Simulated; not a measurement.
ZrO2, DFT, PBE, all-electron LAPW, scalar-relativistic, run on 2 threads of Intel(R) Xeon(R) Platinum 8488C (Sapphire Rapids) on a shared host.

The cell comes from COD entry 2300612, which wasn't checked; take it as a given geometry. The listed cell was then made from it by scaling, straining or moving an atom.

Command: `dft run input.yaml --threads 2 --pin off --max-ram 6144MiB --backend cpu --events-out ev --progress --plain --runs-dir out`

```yaml
crystal:
  lattice:
    - [3.5961, -0.0179805, -0.0179805]
    - [-0.0179805, 3.5961, -0.0179805]
    - [-0.025885, -0.025885, 5.177]
  atoms:
    - { symbol: Zr, position: [0.0, 0.0, 0.0] }
    - { symbol: Zr, position: [0.5, 0.5, 0.5] }
    - { symbol: O, position: [0.0, 0.5, 0.203] }
    - { symbol: O, position: [0.0, 0.5, 0.703] }
    - { symbol: O, position: [0.5, 0.0, 0.297] }
    - { symbol: O, position: [0.5, 0.0, 0.797] }
kpoints:
  mp_grid: { grid: [6, 6, 4] }
  band_path:
    path:
      - [0.0, 0.0, 0.0]
      - [-0.5, 0.5, 0.0]
      - [-0.5, 0.5, 0.5]
      - [0.0, 0.0, 0.5]
      - [0.0, 0.0, 0.0]
      - [-0.5, 0.0, 0.5]
      - [0.0, 0.0, 0.0]
      - [-0.5, 0.0, 0.0]
    npoints: 5
scf:
  occupations: { method: fermi_dirac, width: 0.01 }
hamiltonian:
  xc: pbe
  pseudopotentials: { kind: all_electron, lapw: { basis_error: 0.0005 } }
output:
  forces: true
  stress: true
  eigenvalues: true
```

How large is the problem that the program sets up?

47 irreducible k-points, 1121 plane waves at Γ, 56 bands.

Estimate the wall time and the peak memory.

35 s of wall time for 10 SCF iterations, with a peak of 0.77 GiB. Times on shared machines scatter by tens of per cent.
